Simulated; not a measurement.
## What DFT gives for LaIO

```yaml
crystal:
  lattice:
    - [4.15530, 0.00000, 0.00000]
    - [0.00000, 4.15530, 0.00000]
    - [0.00000, 0.00000, 9.15089]
  atoms:
    - { symbol: La, position: [0.00000, 0.50000, 0.13500] }
    - { symbol: La, position: [0.50000, 0.00000, 0.86500] }
    - { symbol: O, position: [0.00000, 0.00000, 0.00000] }
    - { symbol: O, position: [0.50000, 0.50000, 0.00000] }
    - { symbol: I, position: [0.00000, 0.50000, 0.66000] }
    - { symbol: I, position: [0.50000, 0.00000, 0.34000] }
```

Level: PBE, no spin polarisation; 420 eV; 6×6×3 Γ-centred mesh; cold occupations (width 0.2482 eV); the program, fixed geometry.

(1) Give the Bader charges.

(2) What does the stress say?

(3) Describe some of the short contacts.

(4) Where is the largest force?

(5) Is there a gap, and of what kind?

(6) Is it stable against the elements?

(7) Which orbitals make up the band edges?

Origin: a database entry at a rescaled volume. Caveats: no spin-orbit coupling, which can shift this gap by tenths of an eV; wide smearing; f levels without a U or exact exchange are poorly placed.

Answers

(1) Bader charges in e: La +1.99, I -0.68, O -1.31. In the mean La gives up most and O takes most.

(2) The pressure is -0.2 GPa (compression positive), so with the atoms held at these fractions the cell is close to zero pressure.

(3) La–O at 2.42 Å: least valence density 0.42 e/Å³ and ELF 0.22 there. I–La at 3.49 Å: least valence density 0.13 e/Å³ and ELF 0.14 there. I–O at 3.74 Å: least valence density 0.06 e/Å³ and ELF 0.07 there, a closed-shell (ionic or weak) contact. These are pseudo-fields; inside the PAW spheres they differ from the all-electron ones.

(4) The largest is on La1 (and as large on other atoms): 0.65 eV/Å, components (0.00, 0.00, -0.65). It makes 59° with the line to a nearest neighbour, O3 at 2.42 Å.

(5) The gap is 3.12 eV, direct at the points sampled.

(6) -2.78 eV an atom against the elements' usual phases (free molecules for gases, crystals otherwise, with no correction for O₂ or N₂), so it is bound against them; other compounds may still compete. Relaxing would lower it.

(7) Within 0.7 eV of the edges, the states project mainly on I p (78 %) and O p (14 %) below the gap and on La f (67 %) and La d (25 %) above it.

Timing: the run behind this (6 atoms in its input) took 56 s of wall time on one thread (processor not recorded). The program was a development build.
